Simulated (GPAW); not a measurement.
# Cu3Pd (Pm-3m) in GPAW: notebook

One crystal, Cu3Pd, is run at these levels: PBEsol; tasks: relaxation of cell and atoms.

Program: GPAW 26.7.0. These are calculated values, not measurements. Logs are shortened: lines on timing, memory, paths and dates and some standing lists are left out, and cuts for length are marked. The log counts tension as positive stress, the text compression.

## (1) Starting point

It takes space group Pm-3m (No. 221, cubic). The conventional cell has a = 3.690 Å, b = 3.690 Å, c = 3.690 Å, α = 90.00°, β = 90.00°, γ = 90.00°. Around Pd (site symmetry m-3m) lie 12 Cu at 2.61 Å. Cu (site symmetry 4/mmm) has 4 Pd at 2.61 Å and 8 Cu at 2.61 Å as nearest neighbours.

## (2) Relaxation of cell and atoms, PBEsol, target pressure 10 GPa, at which the enthalpy is minimised

File run.py:

```python
from ase import Atoms
from ase.filters import FrechetCellFilter
from ase.io import write
from ase.optimize import BFGS
from ase.units import GPa
from gpaw import GPAW, PW, setup_paths

setup_paths.insert(0, '.')

atoms = Atoms(['Pd', 'Cu', 'Cu', 'Cu'],
              cell=[[3.69, 0.0, 0.0],
                    [0.0, 3.69, 0.0],
                    [0.0, 0.0, 3.69]],
              scaled_positions=[[0.0, 0.0, 0.0],
                                [0.5, 0.5, 0.0],
                                [0.5, 0.0, 0.5],
                                [0.0, 0.5, 0.5]],
              pbc=True)

calc = GPAW(mode=PW(600),
            xc='PBEsol',
            kpts={'size': (7, 7, 7), 'gamma': True},
            occupations={'name': 'fermi-dirac', 'width': 0.05},
            nbands=45,
            convergence={'density': 1e-05, 'forces': 0.0001},
            maxiter=150,
            txt='gpaw.txt')
atoms.calc = calc
opt = BFGS(FrechetCellFilter(atoms, scalar_pressure=10 * GPa), trajectory='relax.traj', logfile='-')
done = opt.run(fmax=0.02, steps=60)
calc.write('gs.gpw')
write('result.traj', atoms)
print('Converged:', done)
print('Cell:', atoms.cell.cellpar().round(4))
print('Volume:', round(atoms.get_volume(), 4))
print(atoms.get_scaled_positions().round(5))
```

Potentials or basis: PAW data sets generated in the run's folder for this functional, pw.

Started as:

```bash
$ gpaw-setup -f PBEsol Cu Pd
$ OMP_NUM_THREADS=1 python run.py
```

gpaw.txt:

```text
__  _  _
 | _ |_)|_||  |
 |__||  | ||/\| - 26.7.0

Input parameters:
  mode=PW(ecut=600.0),
  convergence={'density': 1e-05, 'forces': 0.0001},
  kpts=MonkhorstPack(size=(7, 7, 7), gamma=True),
  maxiter=150,
  nbands=45,
  occupations=Occupations(name='fermi-dirac', width=0.05),
  xc=XC(name='PBEsol')

Diagonalizing LCAO Hamiltonian
Converting LCAO to pw mode
   .--------.
  /|        |
 * |        |
 | |        |
 |Cu        |
 | .-Cu-----.
 |/   Cu   /
 Pd-------*

Atoms  # Å, Bohr magnetons
|   | symbol |        x |        y |        z |    initial magnetic moments |
|---|--------|----------|----------|----------|-----------------------------|
| 0 |     Pd | 0.000000 | 0.000000 | 0.000000 | ( 0.0000,  0.0000,  0.0000) |
| 1 |     Cu | 1.845000 | 1.845000 | 0.000000 | ( 0.0000,  0.0000,  0.0000) |
| 2 |     Cu | 1.845000 | 0.000000 | 1.845000 | ( 0.0000,  0.0000,  0.0000) |
| 3 |     Cu | 0.000000 | 1.845000 | 1.845000 | ( 0.0000,  0.0000,  0.0000) |

Unit cell  # Å
| periodic |        x |        y |        z |  lengths |    angles |
|----------|----------|----------|----------|----------|-----------|
|      yes | 3.690000 | 0.000000 | 0.000000 | 3.690000 | 90.000000 |
|      yes | 0.000000 | 3.690000 | 0.000000 | 3.690000 | 90.000000 |
|      yes | 0.000000 | 0.000000 | 3.690000 | 3.690000 | 90.000000 |

Number of symmetries: 48
Symmetry operations  # r_c * U_cc + t_c -> r_c
|    | kind |            matrix            |
|----|------|------------------------------|
|  0 |  E   |  1, 0, 0,  0, 1, 0,  0, 0, 1 |
|  1 |  σ   |  1, 0, 0,  0, 1, 0,  0, 0,-1 |
|  2 |  σ   |  1, 0, 0,  0, 0, 1,  0, 1, 0 |
|  3 |  C4  |  1, 0, 0,  0, 0, 1,  0,-1, 0 |
|  4 |  C4  |  1, 0, 0,  0, 0,-1,  0, 1, 0 |
|  5 |  σ   |  1, 0, 0,  0, 0,-1,  0,-1, 0 |
|  6 |  σ   |  1, 0, 0,  0,-1, 0,  0, 0, 1 |
|  7 |  C2  |  1, 0, 0,  0,-1, 0,  0, 0,-1 |
|  8 |  σ   |  0, 1, 0,  1, 0, 0,  0, 0, 1 |
|  9 |  C2  |  0, 1, 0,  1, 0, 0,  0, 0,-1 |
| 10 |  C3  |  0, 1, 0,  0, 0, 1,  1, 0, 0 |
| 11 |  S6  |  0, 1, 0,  0, 0, 1, -1, 0, 0 |
| 12 |  S6  |  0, 1, 0,  0, 0,-1,  1, 0, 0 |
| 13 |  C3  |  0, 1, 0,  0, 0,-1, -1, 0, 0 |
[... 238 lines left out ...]
Forces  # eV/Ang
|        x |        y |        z |
|----------|----------|----------|
|  0.00000 |  0.00000 |  0.00000 |  # Pd   0
| -0.00000 | -0.00000 |  0.00000 |  # Cu   1
| -0.00000 |  0.00000 | -0.00000 |  # Cu   2
|  0.00000 | -0.00000 | -0.00000 |  # Cu   3

Interpolating wave functions to new cell
   .--------.
  /|        |
 * |        |
 | |        |
 |Cu        |
 | .-Cu-----.
 |/   Cu   /
 Pd-------*

Atoms  # Å, Bohr magnetons
|   | symbol |        x |        y |        z |    initial magnetic moments |
|---|--------|----------|----------|----------|-----------------------------|
| 0 |     Pd | 0.000000 | 0.000000 | 0.000000 | ( 0.0000,  0.0000,  0.0000) |
| 1 |     Cu | 1.838197 | 1.838197 | 0.000000 | ( 0.0000,  0.0000,  0.0000) |
| 2 |     Cu | 1.838197 | 0.000000 | 1.838197 | ( 0.0000,  0.0000,  0.0000) |
| 3 |     Cu | 0.000000 | 1.838197 | 1.838197 | ( 0.0000,  0.0000,  0.0000) |

Unit cell  # Å
| periodic |        x |        y |        z |  lengths |    angles |
|----------|----------|----------|----------|----------|-----------|
|      yes | 3.676394 | 0.000000 | 0.000000 | 3.676394 | 90.000000 |
|      yes | 0.000000 | 3.676394 | 0.000000 | 3.676394 | 90.000000 |
|      yes | 0.000000 | 0.000000 | 3.676394 | 3.676394 | 90.000000 |

Number of symmetries: 48
Symmetry operations  # r_c * U_cc + t_c -> r_c
|    | kind |            matrix            |
|----|------|------------------------------|
|  0 |  E   |  1, 0, 0,  0, 1, 0,  0, 0, 1 |
|  1 |  σ   |  1, 0, 0,  0, 1, 0,  0, 0,-1 |
|  2 |  σ   |  1, 0, 0,  0, 0, 1,  0, 1, 0 |
|  3 |  C4  |  1, 0, 0,  0, 0, 1,  0,-1, 0 |
|  4 |  C4  |  1, 0, 0,  0, 0,-1,  0, 1, 0 |
|  5 |  σ   |  1, 0, 0,  0, 0,-1,  0,-1, 0 |
|  6 |  σ   |  1, 0, 0,  0,-1, 0,  0, 0, 1 |
|  7 |  C2  |  1, 0, 0,  0,-1, 0,  0, 0,-1 |
|  8 |  σ   |  0, 1, 0,  1, 0, 0,  0, 0, 1 |
|  9 |  C2  |  0, 1, 0,  1, 0, 0,  0, 0,-1 |
| 10 |  C3  |  0, 1, 0,  0, 0, 1,  1, 0, 0 |
| 11 |  S6  |  0, 1, 0,  0, 0, 1, -1, 0, 0 |
| 12 |  S6  |  0, 1, 0,  0, 0,-1,  1, 0, 0 |
| 13 |  C3  |  0, 1, 0,  0, 0,-1, -1, 0, 0 |
[... 229 lines left out ...]
Stress tensor  # eV/Ang^3
|        x |        y |        z |
|----------|----------|----------|
| 0.008739 | 0.000000 | 0.000000 |
| 0.000000 | 0.008739 | 0.000000 |
| 0.000000 | 0.000000 | 0.008739 |

Forces  # eV/Ang
|       x |       y |       z |
|---------|---------|---------|
| 0.00000 | 0.00000 | 0.00000 |  # Pd   0
| 0.00000 | 0.00000 | 0.00000 |  # Cu   1
| 0.00000 | 0.00000 | 0.00000 |  # Cu   2
| 0.00000 | 0.00000 | 0.00000 |  # Cu   3

Interpolating wave functions to new cell

        Cu
            Cu
             Cu
       Pd

Atoms  # Å, Bohr magnetons
|   | symbol |         x |        y |        z |    initial magnetic moments |
|---|--------|-----------|----------|----------|-----------------------------|
| 0 |     Pd |  0.000000 | 0.000000 | 0.000000 | ( 0.0000,  0.0000,  0.0000) |
| 1 |     Cu |  1.798738 | 1.798738 | 0.000000 | ( 0.0000,  0.0000,  0.0000) |
| 2 |     Cu |  1.798738 | 0.000000 | 1.798738 | ( 0.0000,  0.0000,  0.0000) |
| 3 |     Cu | -0.000000 | 1.798738 | 1.798738 | ( 0.0000,  0.0000,  0.0000) |

Unit cell  # Å
| periodic |        x |         y |         z |  lengths |    angles |
|----------|----------|-----------|-----------|----------|-----------|
|      yes | 3.597477 | -0.000000 |  0.000000 | 3.597477 | 90.000000 |
|      yes | 0.000000 |  3.597477 | -0.000000 | 3.597477 | 90.000000 |
|      yes | 0.000000 | -0.000000 |  3.597477 | 3.597477 | 90.000000 |

Number of symmetries: 48
Symmetry operations  # r_c * U_cc + t_c -> r_c
|    | kind |            matrix            |
|----|------|------------------------------|
|  0 |  E   |  1, 0, 0,  0, 1, 0,  0, 0, 1 |
|  1 |  σ   |  1, 0, 0,  0, 1, 0,  0, 0,-1 |
|  2 |  σ   |  1, 0, 0,  0, 0, 1,  0, 1, 0 |
|  3 |  C4  |  1, 0, 0,  0, 0, 1,  0,-1, 0 |
|  4 |  C4  |  1, 0, 0,  0, 0,-1,  0, 1, 0 |
|  5 |  σ   |  1, 0, 0,  0, 0,-1,  0,-1, 0 |
|  6 |  σ   |  1, 0, 0,  0,-1, 0,  0, 0, 1 |
|  7 |  C2  |  1, 0, 0,  0,-1, 0,  0, 0,-1 |
|  8 |  σ   |  0, 1, 0,  1, 0, 0,  0, 0, 1 |
|  9 |  C2  |  0, 1, 0,  1, 0, 0,  0, 0,-1 |
| 10 |  C3  |  0, 1, 0,  0, 0, 1,  1, 0, 0 |
| 11 |  S6  |  0, 1, 0,  0, 0, 1, -1, 0, 0 |
| 12 |  S6  |  0, 1, 0,  0, 0,-1,  1, 0, 0 |
| 13 |  C3  |  0, 1, 0,  0, 0,-1, -1, 0, 0 |
[... 222 lines left out ...]
|         30 |        21.819 |     0.000 |
|         31 |        21.819 |     0.000 |
|        ... |               |           |
|         44 |        35.450 |     0.000 |

No gap
No difference between direct/indirect transitions

Stress tensor  # eV/Ang^3
|         x |         y |         z |
|-----------|-----------|-----------|
| -0.071285 |  0.000000 |  0.000000 |
|  0.000000 | -0.071285 |  0.000000 |
|  0.000000 |  0.000000 | -0.071285 |

Forces  # eV/Ang
|        x |        y |        z |
|----------|----------|----------|
| -0.00000 | -0.00000 | -0.00000 |  # Pd   0
| -0.00000 | -0.00000 | -0.00000 |  # Cu   1
| -0.00000 | -0.00000 | -0.00000 |  # Cu   2
| -0.00000 | -0.00000 | -0.00000 |  # Cu   3

Interpolating wave functions to new cell

        Cu
            Cu
             Cu
       Pd

Atoms  # Å, Bohr magnetons
|   | symbol |         x |         y |        z |    initial magnetic moments |
|---|--------|-----------|-----------|----------|-----------------------------|
| 0 |     Pd | -0.000000 |  0.000000 | 0.000000 | ( 0.0000,  0.0000,  0.0000) |
| 1 |     Cu |  1.802825 |  1.802825 | 0.000000 | ( 0.0000,  0.0000,  0.0000) |
| 2 |     Cu |  1.802825 | -0.000000 | 1.802825 | ( 0.0000,  0.0000,  0.0000) |
| 3 |     Cu | -0.000000 |  1.802825 | 1.802825 | ( 0.0000,  0.0000,  0.0000) |

Unit cell  # Å
| periodic |         x |         y |        z |  lengths |    angles |
|----------|-----------|-----------|----------|----------|-----------|
|      yes |  3.605650 |  0.000000 | 0.000000 | 3.605650 | 90.000000 |
|      yes | -0.000000 |  3.605650 | 0.000000 | 3.605650 | 90.000000 |
|      yes |  0.000000 | -0.000000 | 3.605650 | 3.605650 | 90.000000 |

Number of symmetries: 48
Symmetry operations  # r_c * U_cc + t_c -> r_c
|    | kind |            matrix            |
|----|------|------------------------------|
|  0 |  E   |  1, 0, 0,  0, 1, 0,  0, 0, 1 |
|  1 |  σ   |  1, 0, 0,  0, 1, 0,  0, 0,-1 |
|  2 |  σ   |  1, 0, 0,  0, 0, 1,  0, 1, 0 |
|  3 |  C4  |  1, 0, 0,  0, 0, 1,  0,-1, 0 |
|  4 |  C4  |  1, 0, 0,  0, 0,-1,  0, 1, 0 |
|  5 |  σ   |  1, 0, 0,  0, 0,-1,  0,-1, 0 |
|  6 |  σ   |  1, 0, 0,  0,-1, 0,  0, 0, 1 |
|  7 |  C2  |  1, 0, 0,  0,-1, 0,  0, 0,-1 |
|  8 |  σ   |  0, 1, 0,  1, 0, 0,  0, 0, 1 |
|  9 |  C2  |  0, 1, 0,  1, 0, 0,  0, 0,-1 |
| 10 |  C3  |  0, 1, 0,  0, 0, 1,  1, 0, 0 |
| 11 |  S6  |  0, 1, 0,  0, 0, 1, -1, 0, 0 |
| 12 |  S6  |  0, 1, 0,  0, 0,-1,  1, 0, 0 |
| 13 |  C3  |  0, 1, 0,  0, 0,-1, -1, 0, 0 |
[... 220 lines left out ...]
|         30 |        21.677 |     0.000 |
|         31 |        21.677 |     0.000 |
|        ... |               |           |
|         44 |        35.252 |     0.000 |

No gap
No difference between direct/indirect transitions

Stress tensor  # eV/Ang^3
|         x |         y |         z |
|-----------|-----------|-----------|
| -0.061641 | -0.000000 | -0.000000 |
| -0.000000 | -0.061641 |  0.000000 |
| -0.000000 |  0.000000 | -0.061641 |

Forces  # eV/Ang
|        x |       y |        z |
|----------|---------|----------|
|  0.00000 | 0.00000 |  0.00000 |  # Pd   0
| -0.00000 | 0.00000 |  0.00000 |  # Cu   1
| -0.00000 | 0.00000 |  0.00000 |  # Cu   2
|  0.00000 | 0.00000 | -0.00000 |  # Cu   3

# Writing to gs.gpw (mode='')
```

Wall time 1.9 min (1 thread of Arm Neoverse V2, shared host); peak memory 0.24 GiB.

Results:

| Property | Result |
| --- | --- |
| Free energy | -17.6074 eV |
| Relaxed volume | 11.72 Å³/atom |
| Relaxed cell | a = 3.606 Å, b = 3.606 Å, c = 3.606 Å, α = 90.00°, β = 90.00°, γ = 90.00° |
| Space group after relaxing (to 0.05 Å) | Pm-3m (No. 221) |
| Energy change on relaxing (the enthalpy is what falls) | +16.0 meV/atom |
| Ionic steps | 4 |
| Pressure after relaxing | 9.9 GPa |
| Band gap on the k mesh | none (metal or under the smearing width) |

Step by step:
```tsv
step	energy change (eV)	largest force (eV/Å)	pressure (GPa)	volume (Å³)
1	0.0000	0.0000	-3.19	50.24
2	-0.0074	0.0000	-1.40	49.69
3	0.0853	0.0000	11.42	46.56
4	0.0638	0.0000	9.88	46.88
```

Final structure:
```
Pd Cu
1.0
     3.60565    0.00000    0.00000
     0.00000    3.60565    0.00000
     0.00000    0.00000    3.60565
Pd Cu
1 3
Cartesian
  0.0000 0.0000 0.0000
  1.8028 1.8028 0.0000
  1.8028 0.0000 1.8028
  0.0000 1.8028 1.8028
```

Levels at points of the mesh, in eV from the Fermi level:
```tsv
k point	band 22	band 23	band 24	band 25	band 26	band 27
(0.00, 0.00, 0.00)	-0.39	-0.39	-0.39	2.00	2.00	2.00
```

Caveat: with these Cu and Au data sets, volumes or pressures lay over 1.5 % or 2 GPa off other programs in two to four cells of ten; the real-space grid changes only in steps as the cell moves.

## (3) Relaxation of cell and atoms, PBEsol, target pressure 20 GPa, at which the enthalpy is minimised

Edit run.py of step 2 so:

```diff
@@ -28,3 +28,3 @@
 atoms.calc = calc
-opt = BFGS(FrechetCellFilter(atoms, scalar_pressure=10 * GPa), trajectory='relax.traj', logfile='-')
+opt = BFGS(FrechetCellFilter(atoms, scalar_pressure=20 * GPa), trajectory='relax.traj', logfile='-')
 done = opt.run(fmax=0.02, steps=60)
```

Potentials or basis: PAW data sets generated in the run's folder for this functional, pw.

Started as:

```bash
$ gpaw-setup -f PBEsol Cu Pd
$ OMP_NUM_THREADS=1 python run.py
```

Run time: 2.2 min. Hardware: 1 thread of Arm Neoverse V2, shared host; peak memory 0.27 GiB.

It converged, with:

| Quantity | Value |
| --- | --- |
| Free energy | -17.4315 eV |
| Relaxed volume | 11.25 Å³/atom |
| Relaxed cell | a = 3.557 Å, b = 3.557 Å, c = 3.557 Å, α = 90.00°, β = 90.00°, γ = 90.00° |
| Space group after relaxing (to 0.05 Å) | Pm-3m (No. 221) |
| Energy change on relaxing (the enthalpy is what falls) | +59.9 meV/atom |
| Ionic steps | 5 |
| Pressure after relaxing | 20.0 GPa |
| Band gap on the k mesh | none (metal or under the smearing width) |

The path:
```csv
step,energy change (eV),largest force (eV/Å),pressure (GPa),volume (Å³)
1,0.0000,0.0000,-3.19,50.24
2,-0.0089,0.0000,0.02,49.27
3,0.3323,0.0000,24.19,44.32
4,0.2292,0.0000,19.49,45.07
5,0.2395,0.0000,19.99,44.99
```

Final structure:
```
Pd Cu
1.0
     3.55661    0.00000    0.00000
     0.00000    3.55661    0.00000
     0.00000    0.00000    3.55661
Pd Cu
1 3
Cartesian
  0.0000 0.0000 0.0000
  1.7783 1.7783 0.0000
  1.7783 0.0000 1.7783
  0.0000 1.7783 1.7783
```

Levels at points of the mesh, in eV from the Fermi level:
| k point | band 21 | band 22 | band 23 | band 24 | band 25 | band 26 | band 27 | band 28 |
| --- | --- | --- | --- | --- | --- | --- | --- | --- |
| (0.00, 0.00, 0.00) | -0.89 | -0.38 | -0.38 | -0.38 | 1.97 | 1.97 | 1.97 | 9.05 |

Caveat: with these Cu and Au data sets, volumes or pressures lay over 1.5 % or 2 GPa off other programs in two to four cells of ten; the real-space grid changes only in steps as the cell moves.

## (4) Relaxation of cell and atoms, PBEsol, target pressure 30 GPa, at which the enthalpy is minimised

Edit run.py of step 3 so:

```diff
@@ -28,3 +28,3 @@
 atoms.calc = calc
-opt = BFGS(FrechetCellFilter(atoms, scalar_pressure=20 * GPa), trajectory='relax.traj', logfile='-')
+opt = BFGS(FrechetCellFilter(atoms, scalar_pressure=30 * GPa), trajectory='relax.traj', logfile='-')
 done = opt.run(fmax=0.02, steps=60)
```

Started as:

```bash
$ gpaw-setup -f PBEsol Cu Pd
$ OMP_NUM_THREADS=1 python run.py
```

It took 2 min on 1 thread of Arm Neoverse V2, shared host; peak memory 0.27 GiB.

It converged, with:

| Property | Result |
| --- | --- |
| Free energy | -17.1962 eV |
| Relaxed volume | 10.87 Å³/atom |
| Relaxed cell | a = 3.516 Å, b = 3.516 Å, c = 3.516 Å, α = 90.00°, β = 90.00°, γ = 90.00° |
| Space group after relaxing (to 0.05 Å) | Pm-3m (No. 221) |
| Energy change on relaxing (the enthalpy is what falls) | +118.7 meV/atom |
| Ionic steps | 5 |
| Pressure after relaxing | 30.0 GPa |
| Band gap on the k mesh | none (metal or under the smearing width) |

Step by step:
```csv
step,energy change (eV),largest force (eV/Å),pressure (GPa),volume (Å³)
1,0.0000,0.0000,-3.19,50.24
2,-0.0066,0.0000,1.52,48.86
3,0.6939,0.0000,37.96,42.45
4,0.4465,0.0000,28.87,43.64
5,0.4748,0.0000,29.97,43.48
```

Final structure:
```yaml
crystal:
  lattice:
    - [3.51645, 0.00000, 0.00000]
    - [0.00000, 3.51645, 0.00000]
    - [0.00000, 0.00000, 3.51645]
  atoms:
    - { symbol: Pd, position: [0.00000, 0.00000, 0.00000] }
    - { symbol: Cu, position: [0.50000, 0.50000, 0.00000] }
    - { symbol: Cu, position: [0.50000, 0.00000, 0.50000] }
    - { symbol: Cu, position: [0.00000, 0.50000, 0.50000] }
```

Levels at points of the mesh, in eV from the Fermi level:
```tsv
k point	band 21	band 22	band 23	band 24	band 25	band 26	band 27	band 28
(0.00, 0.00, 0.00)	-0.90	-0.36	-0.36	-0.36	1.95	1.95	1.95	9.30
```

Caveat: with these Cu and Au data sets, volumes or pressures lay over 1.5 % or 2 GPa off other programs in two to four cells of ten; the real-space grid changes only in steps as the cell moves.

## (5) The runs side by side

```csv
cell,target pressure,gap on the mesh (eV),pressure (GPa)
relaxed to 10 GPa,10 GPa,none,9.9
relaxed to 20 GPa,20 GPa,none,20.0
relaxed to 30 GPa,30 GPa,none,30.0
```

Alike in all rows: task relaxation of cell and atoms; level PBEsol; potentials or basis PAW data sets generated in the run's folder for this functional, pw; no spin polarisation; k mesh 7 × 7 × 7; cutoff (eV) 600; smearing fermi-dirac 0.05 eV.

Caveats: with these Cu and Au data sets, volumes or pressures lay over 1.5 % or 2 GPa off other programs in two to four cells of ten; the real-space grid changes only in steps as the cell moves.

Total energies depend on the potentials used, so only differences within one code and one set of settings carry meaning.
